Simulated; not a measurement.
The system is BiAu.

```
Bi Au
1.0
     2.22316   -2.20095    0.00000
     2.22316    2.20095    0.00000
    -0.16568    0.00000    5.70356
Bi Au
1 1
Cartesian
  -0.0828 0.0000 2.8518
  0.0000 0.0000 0.0000
```

The cell comes from a database or a generator and needn't be the stable form of this composition.

Base run:

```yaml
Program: an electronic-structure code
Functional: PBEsol
Potentials_or_basis: all-electron LAPW, scalar-relativistic
Cutoff: 255 eV
Density_cutoff: 1020 eV
Basis_error_allowed: 0.001 eV/atom
k_mesh: 9 × 9 × 5
Occupations: fermi-dirac, width 0.05 eV
Spin: no spin polarisation
```

Its results: pressure -3.6 GPa.

Question: The run is repeated on the same cell with these changes: functional from PBEsol to BLYP. What comes out?

Answer: Pressure 4.7 GPa.

BLYP binds less tightly than PBEsol, so the same cell stands under more pressure.

Not every run made on this cell is shown here.

Wall times with 2 atoms in the input: PBEsol band structure, 71 s; BLYP band structure, 73 s. They ran on one thread of Arm Neoverse V1. Each time covers all that its run computed. The hosts were shared with other jobs. The program was a development build.
